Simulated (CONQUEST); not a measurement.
Runs of CONQUEST 1.3 on ScF3. It takes space group Pm-3m (No. 221, cubic). Conventional cell: a = 4.012 Å, b = 4.012 Å, c = 4.012 Å, α = 90.00°, β = 90.00°, γ = 90.00°. Around Sc (site symmetry m-3m) lie 6 F at 2.01 Å. F (site symmetry 4/mmm) has 2 Sc at 2.01 Å as nearest neighbours. 

```csv
potentials or basis,cell,k mesh,gap on the mesh (eV),pressure (GPa),largest force (eV/Å)
"PseudoDojo NC PBE, SZP, grid cutoff 150 Ha",as given,5 × 5 × 5,5.87,4.5,-
"PseudoDojo NC PBE, SZP, grid cutoff 150 Ha",as given,7 × 7 × 7,(a),4.5,-
"PseudoDojo NC PBE, SZP, grid cutoff 150 Ha",as given,8 × 8 × 8,5.81,4.5,-
"PseudoDojo NC PBE, DZP, multi-site functions of range 8 bohr, grid cutoff 150 Ha","atoms moved at random, drawn with an rms of 0.05 Å",7 × 7 × 7,6.15,4.9,0.85
"PseudoDojo NC PBE, DZP, multi-site functions of range 6.5 bohr, grid cutoff 150 Ha","atoms moved at random, drawn with an rms of 0.05 Å",7 × 7 × 7,6.09,5.2,0.86
```

Alike in all rows: task single point; level PBE; no spin polarisation; smearing fermi-dirac 0.05 eV.

Fill in the values left out.

(a) 5.84.

Caveats: the basis of atomic orbitals isn't converged, which shifts pressures, moduli and gaps; an odd mesh through Γ misses points on the zone boundary, where band edges often lie (some runs); the atomic basis is small (some runs); multi-site functions contract the basis, which raises the energy a little and makes forces and stress less exact (some runs).

Run times: 5 timed runs behind this (PBE single point) took 33 to 80 s of wall time each (median 61 s), on one thread of Intel Xeon Platinum 8259CL (Skylake/Cascade Lake) or Intel Xeon Platinum 8488C (Sapphire Rapids). Launch command: `Conquest`. The hosts were shared, so the times are rough.
